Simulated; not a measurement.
# Band structure of Zr3Al

```yaml
crystal:
  lattice:
    - [4.39170, 0.00000, 0.00000]
    - [0.00000, 4.39170, 0.00000]
    - [0.00000, 0.00000, 4.39170]
  atoms:
    - { symbol: Zr, position: [0.00000, 0.50000, 0.50000] }
    - { symbol: Zr, position: [0.50000, 0.00000, 0.50000] }
    - { symbol: Zr, position: [0.50000, 0.50000, 0.00000] }
    - { symbol: Al, position: [0.00000, 0.00000, 0.00000] }
```

Atom numbers follow the list: Zr1, Zr2, Zr3, Al4.

The cell is COD entry 1527791, as deposited and not checked against the literature; nothing was relaxed.

Spin polarisation is left out, and whether a magnetic state lies lower isn't shown here.

Computed with an electronic-structure code, DFT, PBE, all-electron LAPW, scalar-relativistic.

Settings: a Γ-centred 8×8×8 k mesh, Fermi–Dirac smearing of 0.08 eV, basis error target 0.5 meV/atom, no spin polarisation.

Points in fractions of the reciprocal vectors of this cell: Γ (0, 0, 0), X (0, 0.5, 0), M (0.5, 0.5, 0), R (0.5, 0.5, 0.5). The path joins them by straight lines in the order Γ–X–M–Γ–R–X–R–M; legs that retrace an earlier one aren't tabulated. Energies are in eV from the Fermi level.

Q: Metal or insulator at this level of theory?

A: No gap opens: metallic or semimetallic.

Q: Tabulate bands 44 to 50, counted from the lowest band of the run, along the path.

A: 
```json
{"k (1/Å)": "0.00", "point": "Γ", "band 44": "-2.08", "band 45": "-1.67", "band 46": "-1.67", "band 47": "-1.67", "band 48": "0.95", "band 49": "0.95", "band 50": "0.95"}
{"k (1/Å)": "0.18", "point": "", "band 44": "-1.92", "band 45": "-1.63", "band 46": "-1.63", "band 47": "-1.60", "band 48": "0.73", "band 49": "0.73", "band 50": "0.82"}
{"k (1/Å)": "0.36", "point": "", "band 44": "-1.55", "band 45": "-1.55", "band 46": "-1.44", "band 47": "-1.41", "band 48": "0.50", "band 49": "0.50", "band 50": "0.74"}
{"k (1/Å)": "0.54", "point": "", "band 44": "-1.51", "band 45": "-1.51", "band 46": "-1.17", "band 47": "-0.80", "band 48": "0.54", "band 49": "0.54", "band 50": "0.94"}
{"k (1/Å)": "0.72", "point": "X", "band 44": "-1.51", "band 45": "-1.51", "band 46": "-1.05", "band 47": "-0.42", "band 48": "0.65", "band 49": "0.65", "band 50": "1.02"}
{"k (1/Å)": "0.89", "point": "", "band 44": "-1.75", "band 45": "-1.58", "band 46": "-0.97", "band 47": "-0.36", "band 48": "0.32", "band 49": "0.67", "band 50": "0.94"}
{"k (1/Å)": "1.07", "point": "", "band 44": "-1.75", "band 45": "-1.71", "band 46": "-0.74", "band 47": "-0.30", "band 48": "-0.15", "band 49": "0.70", "band 50": "0.82"}
{"k (1/Å)": "1.25", "point": "", "band 44": "-1.91", "band 45": "-1.26", "band 46": "-0.47", "band 47": "-0.44", "band 48": "-0.37", "band 49": "0.74", "band 50": "0.77"}
{"k (1/Å)": "1.43", "point": "M", "band 44": "-1.97", "band 45": "-1.10", "band 46": "-0.42", "band 47": "-0.42", "band 48": "-0.34", "band 49": "0.76", "band 50": "0.76"}
{"k (1/Å)": "1.68", "point": "", "band 44": "-1.86", "band 45": "-1.44", "band 46": "-0.67", "band 47": "-0.47", "band 48": "-0.15", "band 49": "0.19", "band 50": "1.30"}
{"k (1/Å)": "1.94", "point": "", "band 44": "-2.02", "band 45": "-1.73", "band 46": "-1.22", "band 47": "-0.73", "band 48": "-0.23", "band 49": "0.57", "band 50": "0.71"}
{"k (1/Å)": "2.19", "point": "", "band 44": "-1.95", "band 45": "-1.69", "band 46": "-1.61", "band 47": "-1.42", "band 48": "0.45", "band 49": "0.48", "band 50": "0.96"}
{"k (1/Å)": "2.44", "point": "Γ", "band 44": "-2.08", "band 45": "-1.67", "band 46": "-1.67", "band 47": "-1.67", "band 48": "0.95", "band 49": "0.95", "band 50": "0.95"}
{"k (1/Å)": "2.75", "point": "", "band 44": "-2.05", "band 45": "-1.86", "band 46": "-1.38", "band 47": "-1.38", "band 48": "0.03", "band 49": "0.82", "band 50": "0.82"}
{"k (1/Å)": "3.06", "point": "", "band 44": "-1.98", "band 45": "-1.81", "band 46": "-0.80", "band 47": "-0.80", "band 48": "-0.16", "band 49": "0.46", "band 50": "0.46"}
{"k (1/Å)": "3.37", "point": "", "band 44": "-2.09", "band 45": "-1.02", "band 46": "-0.88", "band 47": "-0.88", "band 48": "0.62", "band 49": "0.63", "band 50": "0.63"}
{"k (1/Å)": "3.68", "point": "R", "band 44": "-2.35", "band 45": "-0.78", "band 46": "-0.78", "band 47": "-0.78", "band 48": "0.81", "band 49": "0.81", "band 50": "0.81"}
{"k (1/Å)": "3.93", "point": "", "band 44": "-1.95", "band 45": "-0.95", "band 46": "-0.91", "band 47": "-0.84", "band 48": "0.70", "band 49": "0.71", "band 50": "0.85"}
{"k (1/Å)": "4.19", "point": "", "band 44": "-1.38", "band 45": "-1.22", "band 46": "-0.95", "band 47": "-0.38", "band 48": "-0.20", "band 49": "0.24", "band 50": "0.53"}
{"k (1/Å)": "4.44", "point": "", "band 44": "-1.96", "band 45": "-1.43", "band 46": "-0.87", "band 47": "-0.25", "band 48": "0.12", "band 49": "0.49", "band 50": "0.53"}
{"k (1/Å)": "4.69", "point": "X", "band 44": "-1.51", "band 45": "-1.51", "band 46": "-1.05", "band 47": "-0.42", "band 48": "0.65", "band 49": "0.65", "band 50": "1.02"}
{"k (1/Å)": "5.70", "point": "R", "band 44": "-2.35", "band 45": "-0.78", "band 46": "-0.78", "band 47": "-0.78", "band 48": "0.81", "band 49": "0.81", "band 50": "0.81"}
{"k (1/Å)": "5.88", "point": "", "band 44": "-2.23", "band 45": "-0.94", "band 46": "-0.81", "band 47": "-0.81", "band 48": "0.79", "band 49": "0.79", "band 50": "0.93"}
{"k (1/Å)": "6.06", "point": "", "band 44": "-1.90", "band 45": "-1.33", "band 46": "-0.73", "band 47": "-0.73", "band 48": "0.49", "band 49": "0.75", "band 50": "0.75"}
{"k (1/Å)": "6.24", "point": "", "band 44": "-1.77", "band 45": "-1.42", "band 46": "-0.54", "band 47": "-0.54", "band 48": "-0.05", "band 49": "0.74", "band 50": "0.74"}
{"k (1/Å)": "6.42", "point": "M", "band 44": "-1.97", "band 45": "-1.10", "band 46": "-0.42", "band 47": "-0.42", "band 48": "-0.34", "band 49": "0.76", "band 50": "0.76"}
```

Run time: the run behind this (4 atoms in its input) took 55 s of wall time on one thread (processor not recorded). The program was a development build.
